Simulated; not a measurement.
# CuO: equation of state with PBE

CuO:

```
Cu O
1.0
     4.16094    0.00000    0.00000
     0.00000    4.16094    0.00000
     0.00000    0.00000    3.88764
Cu O
3 3
Direct
  0.50000 0.00000 0.50000
  0.00000 0.50000 0.50000
  0.00000 0.00000 0.00000
  0.00000 0.00000 0.50000
  0.50000 0.00000 0.00000
  0.00000 0.50000 0.00000
```

Measurements of this composition are mostly on another form, of space group No. 15.

```
Program             : unnamed code
Task                : equation of state
Functional          : PBE
Potentials or basis : built-in PAW
Cutoff              : 420 eV
Density cutoff      : 1680 eV
k mesh              : 7 × 7 × 7
Occupations         : fermi-dirac, width 0.05 eV
Spin                : no spin polarisation
```

| Item | Value |
| --- | --- |
| Equilibrium volume | 11.35 Å³/atom |
| Bulk modulus at fixed shape and positions | 141 GPa |
| Pressure derivative of the bulk modulus | 4.7 |

Energy against volume, from the lowest point:
```
volume (Å³/atom)  energy (meV/atom)
          10.545              28.92
          10.769              14.37
          10.994               5.06
          11.218               0.41
          11.442               0.00
          11.667               3.25
          11.891               9.90
```

All runs of the series together: 13 s on 2 threads of Intel(R) Xeon(R) 6975P-C (Granite Rapids) (shared host).

Caveat: the cell was scaled at fixed shape and fractional positions, which overstates the stiffness of a crystal with free parameters, most of all of layers and chains; the run has no spin polarisation.
